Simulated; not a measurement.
Does relaxation matter for the field gradients of CaGeO3?

Start: a COD entry.

Space group Pnma (No. 62); a = 5.2688, b = 7.4452, c = 5.2607 Å.

```csv
site,Wyckoff,site symmetry,x,y,z
Ca,4c,.m.,0.0283,0.2500,0.9949
Ge,4b,-1,0.5000,0.0000,0.0000
O9,4c,.m.,0.4916,0.2500,0.0606
O13,8d,1,0.2830,0.0320,0.7157
```

One atom of each set is listed.

The numbers come from a DFT calculation (PBE, plane waves and PAW, scalar-relativistic, 420 eV cutoff, Γ-centred 4×3×4 k-points, Fermi–Dirac smearing 0.02 eV).

The largest force at the start is 0.31 eV/Å. Relaxing the ions at fixed cell moves them by 0.077 Å at most (atom 10, O) and 0.060 Å rms.

```tsv
site	moved (Å)	first shell before	first shell after	V_zz before (10²¹ V/m²)	η before
Ca	0.059	8 O at 2.35–2.60 Å; also 2 O at 2.85–2.93 Å	8 O at 2.30–2.60 Å; also 1 O at 2.94 Å	-2.13	0.94
Ge	0.000	6 O at 1.89–1.90 Å	6 O at 1.90–1.91 Å	0.54	0.59
O9	0.077	2 Ge at 1.89 Å, 2 Ca at 2.35–2.47 Å; also 2 Ca at 2.85–2.93 Å	2 Ge at 1.90 Å, 2 Ca at 2.30–2.40 Å; also 2 Ca at 2.94–2.99 Å	11.39	0.06
O13	0.066	2 Ge at 1.89–1.90 Å, 1 Ca at 2.35 Å; also 2 Ca at 2.57–2.60 Å	2 Ge at 1.90–1.91 Å, 1 Ca at 2.31 Å; also 2 Ca at 2.53–2.60 Å	11.27	0.02
```

Q: How do the gradients change?

A: 

| site | V_zz after | η after | change of V_zz |
| --- | --- | --- | --- |
| Ca | -2.46 | 0.66 | -0.33 |
| Ge | 0.50 | 0.52 | -0.04 |
| O9 | 11.55 | 0.10 | +0.16 |
| O13 | 11.43 | 0.04 | +0.16 |

The largest change of V_zz is on Ca, from -2.13 to -2.46. In per cent, |V_zz| changes by +15 on Ca, -8 on Ge, +1 on O (all sites that start above 0.5). Where |V_zz| stays above 0.1, η moves most on Ca, from 0.94 to 0.66.

At this cell the PBE pressure is 8 GPa, so with PBE the cell would grow if it were relaxed.

Of two timed runs behind this (inputs of 20 atoms), the shorter took 33 s of wall time and the longer 91 s, on one thread of Arm Neoverse V2. Launch command: `dft run input.yaml --threads 1 --pin off --max-ram 3072MiB --backend cpu --events-out ev --progress --plain --runs-dir out`. The hosts were shared, and the program was a development build.
